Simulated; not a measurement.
Na₃N: how the plane-wave cutoff moves the results

These are results of an electronic-structure code, DFT PBEsol, scalar-relativistic, plane waves, PAW, not measurements.

```
Na N
1.0
     4.80483    0.06929    0.01451
     0.06929    4.74514    0.01032
     0.01451    0.01032    4.68391
Na N
3 1
Direct
  0.50801 0.97702 0.96424
  0.95113 0.50597 0.97560
  0.03969 0.00316 0.50033
  0.98454 0.99076 0.01192
```

```json
{"Γ-centred k-mesh": "6×6×6", "occupation rule": "Gaussian smearing, 0.1 eV", "spin treatment": "unpolarised", "valence charge of the PAW sets": "Na 9, N 5"}
```

The atoms are held and the plane-wave cutoff is swept. Energies are extrapolated to zero smearing and count from the reference run, 600 eV. The cell was strained and its atoms displaced at random, so that forces don't vanish. Pressure is positive in compression and holds a correction for the finite cutoff (Pulay stress).

(1) One run gave ΔE = 1.56 meV/atom and P = -0.59 GPa. Which plane-wave cutoff did it use, of 200, 250, 300, 350, 420?

Results:

(1) 420 eV. All runs:

```csv
cutoff (eV),ΔE (meV/atom),P (GPa),largest change of a force component (eV/Å),plane waves at Γ
200,2944,-1.21,0.050,711
250,565,-0.41,0.045,959
300,101,-0.55,0.011,1269
350,17.5,-0.58,0.002,1593
420,1.56,-0.59,0.000,2079
600,0.00,-0.59,0.000,3571
```

Cost: 6 timed runs behind this (PBEsol single point; inputs of 4 atoms) took 1.8 to 7.3 s of wall time each (median 2.9 s), on 2 threads (processor not recorded). The program was a development build.
